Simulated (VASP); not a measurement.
Here is a VASP 6.6.1 calculation.

INCAR

```
PREC = Accurate ; ENCUT = 520
EDIFF = 1E-6 ; ISMEAR = 0
SIGMA = 0.02 ; LREAL = F
LASPH = T ; NELM = 60
ALGO = Normal ; ISIF = 2
LWAVE = F ; LCHARG = F
GGA = PE ; LORBIT = 10
```

Contents of KPOINTS:

```
regular mesh
0
Gamma
  10 10 5
```

Contents of POSCAR:

```
CuO
1.0
    2.3418500000     -1.7113000000      0.0000000000
    2.3418500000      1.7113000000      0.0000000000
   -0.8500274268      0.0000000000      5.0578693947
Cu O
2 2
Direct
    0.5000000000      0.0000000000      0.5000000000
    0.0000000000      0.5000000000      0.0000000000
    0.4184000000      0.5816000000      0.7500000000
    0.5816000000      0.4184000000      0.2500000000
```

Potentials or basis: VASP PAW PBE potentials, release 64 (Cu, O).

Run with:

```bash
$ cat potpaw_PBE.64/Cu/POTCAR potpaw_PBE.64/O/POTCAR > POTCAR
$ mpirun -np 1 vasp_std > vasp.out
```

(1) Estimate the largest force.

(2) Predict the band gap on the k mesh.

Results:

(1) 0.218 eV/Å.

(2) none (metal or under the smearing width).

Caveat: the run has no spin polarisation; semilocal functionals often make such compounds metallic where correlation or magnetic order opens a gap, which also shifts bond lengths.

Cost: the VASP run behind this (4 atoms in its input) needed 39 s of wall time on one MPI rank of Intel Xeon 6975P-C (Granite Rapids). The host was shared with other jobs.
